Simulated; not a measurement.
## Guessed and relaxed cells of Sr3SnO

Recipe of this trial structure of Sr3SnO: random cell by space group and Wyckoff sites (I-4m2, No. 119). Lengths were set from tabulated atomic sizes, so they are only a guess.

start.xyz

```xyz
5
Lattice="-2.8429 2.8429 4.6876 2.8429 -2.8429 4.6876 2.8429 2.8429 -4.6876" Properties=species:S:1:pos:R:3 pbc="T T T"
Sr    0.0000    2.8429    4.4103
Sr    0.0000    2.8429    0.2773
Sr    0.0000    0.0000    0.0000
Sn    2.8429    0.0000    2.3438
O     0.0000    2.8429    2.3438
```

The calculation used DFT PBE, scalar-relativistic, plane waves, PAW. Cutoff 420 eV, Gaussian smearing, Γ-centred meshes. Cell and atoms relax first on a coarse mesh and then on a finer one. In between, the cell is made exact in the group found at 0.06 Å. In metals the finer mesh still leaves noise of several meV/atom or more. The steps can't lower the symmetry of their start. No spin polarisation.

end.xyz

```xyz
5
Lattice="-3.7911 3.7911 5.3936 3.7911 -3.7911 5.3936 3.7911 3.7911 -5.3936" Properties=species:S:1:pos:R:3 pbc="T T T"
Sr    0.0000    3.7911    4.7914
Sr    0.0000    3.7911    0.6022
Sr    0.0000    0.0000    0.0000
Sn    3.7911    0.0000    2.6968
O     0.0000    3.7911    2.6968
```

The symmetry stays I-4m2 (No. 119). The volume per atom grows by 104.6 %, from 30.3 to 62.0 Å³. The shortest distance goes from 2.07 Å (Sr–O) to 2.09 Å (Sr–O). The ratio c/a of the conventional cell changes by a factor of 0.86. The energy falls by about 0.92 eV/atom (the start's value is from the coarse mesh).

| Property | Result |
| --- | --- |
| Volume per atom | 62.01 Å³ |
| Density | 2.13 g/cm³ |
| Formation energy | −0.27 eV/atom |
| Gap on the 8×8×8 mesh of the 5-atom cell | 0 eV (a metal) |

The zero of energy is the elements' standard structures at the same level (O₂ as a molecule); no fitted shifts are applied. The references include grey tin.

The last run used Gaussian smearing of 0.10 eV. A structure relaxed within its symmetry needn't be a true minimum. In all, the 3 runs took 3.3 min on 1 thread of Intel(R) Xeon(R) 6975P-C (Granite Rapids), with other jobs on the host. Another cell of Sr3SnO relaxed alike, in Pm-3m (a cell as deposited in COD), lies 1.24 eV/atom lower, so this cell isn't the stable form at this level.
